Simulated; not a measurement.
MnPt (P4/mmm), two-dimensional strain map

Computed with DFT r2SCAN, scalar-relativistic, plane waves, PAW. The runs took a 500 eV cutoff, a Γ-centred 20×20×18 mesh and Gaussian smearing (0.15 eV). Spin–orbit coupling is left out, which matters for the heavy elements here. Collinear spins, started from moments 4.5, 0.4 μB in atom order; the magnetic state may not be the lowest. Energies are free energies at this smearing, counted from the undisturbed cell; pressure is positive in compression.

The starting cell (relaxed at this level; with this scan's settings it stands at 0.5 GPa; it needn't be the usual structure):

```xyz
2
Lattice="2.9353 0.0000 0.0000 0.0000 2.9353 0.0000 0.0000 0.0000 3.4752" Properties=species:S:1:pos:R:3 pbc="T T T"
Mn    0.0000    0.0000    0.0000
Pt    1.4676    1.4676    1.7376
```

The cell is strained by p along both x and y and by q along z, fractional coordinates fixed. Points are written (p, q).

Energy above the undisturbed cell in meV/atom (a dash: not computed):

```
 p \ q  -0.030  -0.015  0.000  0.030
-0.030    81.2       ?   39.7   23.0
 0.000    10.0       –    0.0   10.2
 0.030     9.1       –      ?   57.2
```

Task: Fill in the withheld energies.

Result: (-0.030, -0.015): 57.1; (0.030, 0.000): 25.2.

Cost: 10 runs of about 14 core-minutes in all, on Intel Xeon 6975P-C (Granite Rapids) (shared hosts).